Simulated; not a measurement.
Crystal: CuAu.

```
Au Cu
1.0
     2.81075    0.00000    0.00000
     0.00000    2.81075    0.00000
     0.00000    0.00000    3.68500
Au Cu
1 1
Direct
  0.00000 0.00000 0.00000
  0.50000 0.50000 0.50000
```

Base run:

```yaml
Program: an electronic-structure code
Functional: r2SCAN
Potentials_or_basis: all-electron LAPW, scalar-relativistic
Cutoff: 271 eV (chosen from the basis error)
Basis_error_allowed: 0.001 eV/atom
k_mesh: 9 × 9 × 7
Occupations: fermi-dirac, width 0.05 eV
Spin: no spin polarisation
```

Its results: pressure -0.4 GPa.

Question: After a change of settings the same cell gave: pressure -9.2 GPa. Which change was it?
A. functional from r2SCAN to PBEsol
B. functional from r2SCAN to PBE
C. functional from r2SCAN to LDA

Answer: C.

Time and hardware: 4 timed runs behind this (inputs of 2 atoms) needed 35 to 42 s of wall time each, on one thread of Arm Neoverse V1. The hosts were shared with other jobs. The program was a development build.
